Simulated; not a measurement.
Crystal: MnPt.

```xyz
2
Lattice="2.8300 0.0000 0.0000 0.0000 2.8300 0.0000 0.0000 0.0000 3.6600" Properties=species:S:1:pos:R:3 pbc="T T T"
Pt    1.4150    1.4150    1.8300
Mn    0.0000    0.0000    0.0000
```

- Program: an electronic-structure code
- Task: relaxation of cell and atoms
- Functional: RPBE
- Dispersion: D3(BJ)
- Potentials or basis: built-in PAW
- Cutoff: 420 eV (not typed: the program's choice for these potentials)
- k mesh: 9 × 9 × 7
- Occupations: fermi-dirac, width 0.05 eV
- Spin: collinear spin, ferromagnetic start
- Starting moments: [0.0, 4.0] μB

At the start: volume 14.66 Å³/atom.

**Question.** Where does the relaxation end?

**Answer.** It ends after 5 steps and the volume is 12.90 Å³/atom (-12.0 %); space group P4/mmm (No. 123, to 0.05 Å); moment 3.76 μB per cell.

The path:
| step | energy change (eV) | largest force (eV/Å) | volume (Å³) |
| --- | --- | --- | --- |
| 1 | 0.0000 | 0.0000 | 29.31 |
| 2 | -0.2856 | 0.0000 | 25.75 |
| 3 | -0.2857 | 0.0000 | 25.78 |
| 4 | -0.2857 | 0.0000 | 25.80 |
| 5 | -0.2827 | 0.0000 | 25.80 |

Final structure:
```
Pt Mn
1.0
     2.72859    0.00000    0.00000
     0.00000    2.72859    0.00000
     0.00000    0.00000    3.46584
Pt Mn
1 1
Direct
  0.50000 0.50000 0.50000
  0.00000 0.00000 0.00000
```

Caveat: the plane-wave basis is chosen anew once the cell has moved, so the energies of steps on either side of that aren't comparable; the volume moved by -12 % from the deposited cell, more than functionals usually miss; the PAW data sets come from PBE, with cores solved anew for the run's functional, which leaves a small shift of forces and pressure.

The RPBE+D3(BJ) cell relaxation behind this (2 atoms in its input) took 4.4 s of wall time on 2 threads of AMD EPYC 9R45 (Zen 5), with a peak memory of 0.41 GiB. The command was `dft run input.yaml --threads 2 --pin off --max-ram 5632MiB --backend cpu --events-out ev --progress --plain --runs-dir out`. The host was shared, and the program was a development build.
